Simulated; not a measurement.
TiRh under pressure: fit and missing row

TiRh, P4/mmm, a = 2.926 Å, c = 3.370 Å. The structure is a COD entry; whether it is the stable form wasn't checked. The program: PBEsol, PAW, 420 eV, Γ-centred 14×14×12 mesh on 2 atoms, Gaussian smearing 0.10 eV; no spin polarisation. Cell and atoms are relaxed at each pressure, and no other structure is tried, so the rows at high pressure may lie past a change of phase.

```
V (Å³/atom) P (GPa)
     11.936    60.00
     12.901    30.00
          ?    15.00
     13.930     8.00
     14.235     2.95
     14.430     0.01
     14.650    -3.05
```

Take V0 = 14.430 Å³/atom, count pressures from its P0 = 0.01 GPa, fit the third-order Birch–Murnaghan form to the other rows, and predict the missing volume.

With the Eulerian strain f = ½[(V0/V)^(2/3) − 1] and y = (P − P0)/[3f(1 + 2f)^(5/2)], the form is the line y = B0 + 1.5 B0 (B0′ − 4) f. Rows (f, y): 0.06742, 216.2; 0.03876, 214.0; 0.01189, 211.2; 0.00456, 210.1; -0.00502, 208.4. Means f = 0.02352, y = 211.98; Σ(Δf)² = 0.003469, ΣΔfΔy = 0.3629; the slope is their ratio. y = 209.5 + 104.6 f GPa, so B0 = 209.5 GPa and B0′ = 4 + 2 × (104.6)/(3 × 209.5) = 4.33. P = 15.00 GPa is met at f = 0.02127 (y = 211.72), so V = V0 (1 + 2f)^(−3/2) = 13.556 Å³/atom. The run gave 13.558 Å³/atom, so the fit is 0.002 Å³/atom too low, within twice the rms miss on the fitted rows (0.002 Å³/atom).

The mesh isn't the same in all rows (14×14×12, 16×16×14).

Time and hardware: 7 of the runs behind this (inputs of 2 atoms) needed 24 to 41 s of wall time each (median 25 s), on one thread of Arm Neoverse V2. For example: PBEsol cell relaxation, 34 s. Launch command: `dft run input.yaml --threads 1 --pin off --max-ram 2560MiB --backend cpu --events-out ev --progress --plain --runs-dir out`. The hosts were shared with other jobs. The program was a development build.
